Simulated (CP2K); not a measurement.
Crystal: CSO.

```xyz
3
Lattice="4.3083 0.0000 0.0000 -0.7286 4.2463 0.0000 -0.7286 -0.8642 4.1574" Properties=species:S:1:pos:R:3 pbc="T T T"
S     1.5425    1.8297    2.2492
O     2.8269    3.3533    4.1220
C     2.2744    2.6979    3.3164
```

The cell comes from a database or a generator and needn't be the stable form of this composition.

Base run:

* Program: CP2K 2026.2
* Functional: r2SCAN
* Potentials or basis: POTENTIAL_UZH S GTH-SCAN-q6, O GTH-SCAN-q6, C GTH-SCAN-q4; TZVP-MOLOPT-SCAN-GTH basis
* Density cutoff: 11565 eV
* k mesh: 7 × 7 × 7
* Occupations: fermi-dirac, width 0.05 eV
* Spin: no spin polarisation

Its results: band gap on the k mesh 5.42 eV, indirect (least direct gap 5.54 eV); pressure -1.2 GPa.

Task: The run is repeated on the same cell with these changes: functional from r2SCAN to TASK; occupations from fermi-dirac, width 0.05 eV to fermi-dirac, width 0.1 eV. What comes out?

Result: Band gap on the k mesh 6.10 eV, indirect (least direct gap 6.16 eV); pressure 1.3 GPa.

Caveats: the basis of atomic orbitals isn't converged, which shifts pressures, moduli and gaps; the potentials were made for another functional, which shifts forces and pressure (some runs).

Not every run made on this cell is shown here.

Wall-clock times with 3 atoms in the input: r2SCAN band structure, 22 s; TASK band structure, 27 s. They ran on one thread of Arm Neoverse V2. Launch command: `OMP_NUM_THREADS=1 cp2k.psmp -i cso_bands.inp -o cso_bands.out`. This isn't a like-for-like benchmark. The hosts were shared with other jobs, which can slow a run.
